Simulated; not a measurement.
# LiHPd: convergence with ecutfock ratio

Crystal: LiHPd.

```
Pd Li H
1.0
     2.77947    0.00000    0.00000
     0.00000    2.77947    0.00000
     0.00000    0.00000    3.90432
Pd Li H
1 1 1
Cartesian
  0.0000 0.0000 0.0000
  1.3897 1.3897 1.9522
  1.3897 1.3897 0.0000
```

The cell comes from a database or a generator and needn't be the stable form of this composition.

```yaml
Program: an electronic-structure code
Task: convergence study
Functional: HSE06
Potentials_or_basis: built-in PAW earlier set
Cutoff: 1000 eV
Density_cutoff: 6000 eV
k_mesh: 5 × 5 × 4
Occupations: methfessel-paxton, width 0.05 eV
Spin: no spin polarisation
```

These are the settings of the first run; the series varies ecutfock ratio, with any setting tied to it.

Hardware: 2 threads of Intel(R) Xeon(R) 6975P-C (Granite Rapids), with other jobs on the host.

```csv
ecutfock ratio,"energy less the tightest run, at zero smearing (meV/atom)",SCF cycles,CPU time (s),peak memory (GiB)
1,0.52,24,43,1.8
2,0.00,24,50,2.1
3,0.00,25,60,2.4
4,0.00,25,60,2.6
```

Against the tightest run, the energy stays within 1 meV/atom from 1 on. The tightest run that finished is the yardstick and may itself not be fully converged.

Caveat, for the tightest run too: the k mesh is coarse (spacing up to 0.45 Å⁻¹), so the values aren't converged, least of all with exact exchange.
